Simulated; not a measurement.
**Gradients around a point defect in CdSe with Na replacing Cd**

Defect: Na replacing Cd, cell charge -1, 48 atoms; a supercell of CdSe (wurtzite type, P6_3mc) built from a COD entry (the entry's cell lengths or inner coordinates differ somewhat from later room-temperature determinations), with all atoms left at the host's positions.

```yaml
crystal:
  lattice:
    - [12.90000, 0.00000, 0.00000]
    - [-4.30000, 7.44782, 0.00000]
    - [0.00000, 0.00000, 14.04000]
  atoms:
    - { symbol: Na, position: [0.11111, 0.33333, 0.00000] }
    - { symbol: Cd, position: [0.11111, 0.33333, 0.50000] }
    - { symbol: Cd, position: [0.11111, 0.83333, 0.00000] }
    - { symbol: Cd, position: [0.11111, 0.83333, 0.50000] }
    - { symbol: Cd, position: [0.44444, 0.33333, 0.00000] }
    - { symbol: Cd, position: [0.44444, 0.33333, 0.50000] }
    - { symbol: Cd, position: [0.44444, 0.83333, 0.00000] }
    - { symbol: Cd, position: [0.44444, 0.83333, 0.50000] }
    - { symbol: Cd, position: [0.77778, 0.33333, 0.00000] }
    - { symbol: Cd, position: [0.77778, 0.33333, 0.50000] }
    - { symbol: Cd, position: [0.77778, 0.83333, 0.00000] }
    - { symbol: Cd, position: [0.77778, 0.83333, 0.50000] }
    - { symbol: Cd, position: [0.22222, 0.16667, 0.25000] }
    - { symbol: Cd, position: [0.22222, 0.16667, 0.75000] }
    - { symbol: Cd, position: [0.22222, 0.66667, 0.25000] }
    - { symbol: Cd, position: [0.22222, 0.66667, 0.75000] }
    - { symbol: Cd, position: [0.55556, 0.16667, 0.25000] }
    - { symbol: Cd, position: [0.55556, 0.16667, 0.75000] }
    - { symbol: Cd, position: [0.55556, 0.66667, 0.25000] }
    - { symbol: Cd, position: [0.55556, 0.66667, 0.75000] }
    - { symbol: Cd, position: [0.88889, 0.16667, 0.25000] }
    - { symbol: Cd, position: [0.88889, 0.16667, 0.75000] }
    - { symbol: Cd, position: [0.88889, 0.66667, 0.25000] }
    - { symbol: Cd, position: [0.88889, 0.66667, 0.75000] }
    - { symbol: Se, position: [0.11111, 0.33333, 0.19250] }
    - { symbol: Se, position: [0.11111, 0.33333, 0.69250] }
    - { symbol: Se, position: [0.11111, 0.83333, 0.19250] }
    - { symbol: Se, position: [0.11111, 0.83333, 0.69250] }
    - { symbol: Se, position: [0.44444, 0.33333, 0.19250] }
    - { symbol: Se, position: [0.44444, 0.33333, 0.69250] }
    - { symbol: Se, position: [0.44444, 0.83333, 0.19250] }
    - { symbol: Se, position: [0.44444, 0.83333, 0.69250] }
    - { symbol: Se, position: [0.77778, 0.33333, 0.19250] }
    - { symbol: Se, position: [0.77778, 0.33333, 0.69250] }
    - { symbol: Se, position: [0.77778, 0.83333, 0.19250] }
    - { symbol: Se, position: [0.77778, 0.83333, 0.69250] }
    - { symbol: Se, position: [0.22222, 0.16667, 0.44250] }
    - { symbol: Se, position: [0.22222, 0.16667, 0.94250] }
    - { symbol: Se, position: [0.22222, 0.66667, 0.44250] }
    - { symbol: Se, position: [0.22222, 0.66667, 0.94250] }
    - { symbol: Se, position: [0.55556, 0.16667, 0.44250] }
    - { symbol: Se, position: [0.55556, 0.16667, 0.94250] }
    - { symbol: Se, position: [0.55556, 0.66667, 0.44250] }
    - { symbol: Se, position: [0.55556, 0.66667, 0.94250] }
    - { symbol: Se, position: [0.88889, 0.16667, 0.44250] }
    - { symbol: Se, position: [0.88889, 0.16667, 0.94250] }
    - { symbol: Se, position: [0.88889, 0.66667, 0.44250] }
    - { symbol: Se, position: [0.88889, 0.66667, 0.94250] }
```

Atom numbers follow the list; atoms alike are taken as one site, whose name carries the number of the first.

The defect sits at fractional position (0.1111, 0.3333, 0.0000).

The numbers come from a DFT calculation (PBE, plane waves and PAW, scalar-relativistic, 420 eV cutoff, Γ-centred 2×3×2 k-points, Fermi–Dirac smearing 0.01 eV, cell charge -1).

Conventions: |V_zz| ≥ |V_yy| ≥ |V_xx|, η = (V_xx − V_yy)/V_zz, C_Q = eQV_zz/h.

Moments used: Q(23Na) = 104.0 mb. A dash for C_Q marks nuclei without such a moment.

The last gradient column comes from a run on the pure host: its own cell of 4 atoms at the same lattice, PBE, 9×9×5 k-points, atoms as given. Small differences can come from the two k-meshes. The host run has forces up to 0.3 eV/Å, so its positions are off equilibrium and its gradients hang on them. Its pressure is 3 GPa.

Task: What gradients do the nuclei at and around the defect feel?

Result: The run is not spin-polarised.

```csv
site,atoms alike,distance (Å),to the next image (Å),V_zz (10²¹ V/m²),η,C_Q (MHz),V_zz (η) in the pure host
Na,1,0.00,8.60,0.43,0.04,1.07,Cd 3.00 (0.00)
Se46,1,2.61,8.99,-17.49,0.03,–,-1.62 (0.00)
Se40,1,2.61,6.62,-18.37,0.07,–,-1.62 (0.00)
Se38,1,2.61,6.62,-18.37,0.05,–,-1.62 (0.00)
Se25,1,2.70,9.01,-17.24,0.03,–,-1.62 (0.00)
Cd21,1,4.30,9.61,3.73,0.60,–,3.00 (0.00)
Cd22,1,4.30,9.61,1.23,0.49,–,3.00 (0.00)
Cd15,1,4.30,7.45,3.77,0.54,–,3.00 (0.00)
Cd16,1,4.30,7.45,1.10,0.47,–,3.00 (0.00)
Cd13,1,4.30,7.45,3.77,0.53,–,3.00 (0.00)
Cd14,1,4.30,7.45,1.08,0.47,–,3.00 (0.00)
Cd5,1,4.30,7.45,4.33,0.45,–,3.00 (0.00)
Cd4,1,8.23,8.23,2.52,0.08,–,3.00 (0.00)
Se41,1,9.04,9.04,-2.04,0.06,–,-1.62 (0.00)
```

The nearest sites are listed, then the nearest (where missing) and the farthest of each element: 14 of 48 sites, with |V_zz| up to 4.79 on the others.

Against the pure host, among the host's own atoms, the gradient tensor moves most on Se38 at 2.61 Å, by 18.96 along its most changed direction (V_zz from -1.62 to -18.37, now along another axis); on Se41, the farthest listed (9.04 Å), it moves by 0.42. On Se46, Se40 and Se38 the largest value lies along another axis than in the host, so the two V_zz can't be compared directly.

The impurity has 4 Se at 2.61–2.70 Å.

The defect repeats with the cell of 48 atoms, so it feels its images. Cd4 and Se41 lie about as near to a second image as to the first, so V_zz and η there (zeros too) aren't those beside a lone defect. The shape of the repeated cell lowers the symmetry of the defect's site from 3m to 1, so η and the spread among like neighbours partly reflect the cell. A uniform background compensates the cell's charge. Without spin–orbit coupling (the program notes it for Cd) the gradients can shift by some per cent, and by up to a factor of two as the program warns. With a gap of 0.6 eV on this mesh, small gradients can still move by 0.1 × 10²¹ V/m² or more as the k-mesh gets denser. The neighbours have not yet relaxed around the defect (largest force 0.67 eV/Å), and relaxing can change the values around it severalfold.

Timing: of two timed runs behind this (inputs of 4 to 48 atoms), the shorter took 41 s of wall time and the longer 6.4 min, on 1 to 4 threads of Arm Neoverse N1 or Arm Neoverse V1. Launch command of the longer: `dft run input.yaml --threads 4 --pin off --max-ram 10240MiB --backend cpu --events-out ev --progress --plain --runs-dir out`. The machines were shared, and the program was a development build.
